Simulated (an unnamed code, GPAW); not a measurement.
Given: the input of a run of the unnamed code on MgSi. The cell comes from a database or a generator and needn't be the stable form of this composition.

Contents of input.yaml:

```yaml
crystal:
  lattice:
    - [4.44475, 0.0, 0.0]
    - [0.0, 3.617669, 0.0]
    - [-1.831498, 0.0, 4.791127]
  atoms:
    - { symbol: Si, position: [0.876538, 0.75, 0.846856] }
    - { symbol: Si, position: [0.123462, 0.25, 0.153144] }
    - { symbol: Mg, position: [0.340578, 0.25, 0.716522] }
    - { symbol: Mg, position: [0.659422, 0.75, 0.283478] }
kpoints:
  mp_grid: { grid: [7, 7, 6] }
scf:
  occupations: { method: fermi_dirac, width: 0.05 }
hamiltonian:
  xc: pbesol
  pseudopotentials: { kind: all_electron, lapw: { basis_error: 0.001 } }
output:
  forces: true
  stress: true
  eigenvalues: true
  populations: true
```

Potentials or basis: all-electron LAPW, scalar-relativistic.

The run is started by

```bash
$ dft run input.yaml --threads 2 --pin off --max-ram 8192MiB --backend cpu --events-out ev --progress --plain --runs-dir out
```

Task: Set up the same calculation for GPAW 26.7.0 (ASE script). Potentials or basis there: PAW data sets generated for this functional, cutoff 800 eV.

Result: As run (cutoffs and basis follow the program's own potentials, and thresholds, step limits or extra output files can differ):

File run.py:

```python
from ase import Atoms
from ase.dft.bandgap import bandgap
from ase.io import write
from ase.units import Bohr, GPa
from gpaw import GPAW, PW, setup_paths
from gpaw.elf import elf_from_dft_calculation

setup_paths.insert(0, '.')

atoms = Atoms(['Si', 'Si', 'Mg', 'Mg'],
              cell=[[4.44475, 0.0, 0.0],
                    [0.0, 3.617669, 0.0],
                    [-1.831498, 0.0, 4.791127]],
              scaled_positions=[[0.876538, 0.75, 0.846856],
                                [0.123462, 0.25, 0.153144],
                                [0.340578, 0.25, 0.716522],
                                [0.659422, 0.75, 0.283478]],
              pbc=True)

calc = GPAW(mode=PW(800),
            xc='PBEsol',
            kpts={'size': (7, 7, 6), 'gamma': True},
            occupations={'name': 'fermi-dirac', 'width': 0.05},
            nbands=26,
            convergence={'density': 1e-05, 'energy': 1e-05},
            maxiter=150,
            txt='gpaw.txt')
atoms.calc = calc
energy = atoms.get_potential_energy()
forces = atoms.get_forces()
stress = atoms.get_stress()
calc.write('gs.gpw')
write('result.traj', atoms)
print(f'Energy: {energy:.6f} eV')
print('Forces (eV/A):')
print(forces.round(4))
print('Stress (GPa):', (stress / GPa).round(3))
print('Fermi level:', round(calc.get_fermi_level(), 4), 'eV')
print(f'Gap: {bandgap(calc)[0]:.4f} eV, direct: {bandgap(calc, direct=True)[0]:.4f} eV')

# fields on the real-space grid
write('density.cube', atoms, data=calc.get_pseudo_density() * Bohr**3)
write('potential.cube', atoms, data=calc.get_electrostatic_potential())
write('elf.cube', atoms, data=elf_from_dft_calculation(calc).data)
```

Potentials or basis: PAW data sets generated in the run's folder for this functional, pw.

Run with:

```console
$ gpaw-setup -f PBEsol Mg Si
$ OMP_NUM_THREADS=1 python run.py
```

Both were run:

|  | unnamed code | GPAW |
| --- | --- | --- |
| Pressure | -1.2 GPa | -1.1 GPa |

Where the unnamed code's input types no cutoff or centring, it takes its own default and a Γ-centred mesh.

Pressure is positive in compression.

Wall time with 4 atoms in the input: PBEsol single point in the unnamed code, 16 s on 2 threads of AMD EPYC 7R43 (Zen 3). The hosts were shared, so the times are rough. The unnamed code was a development build.
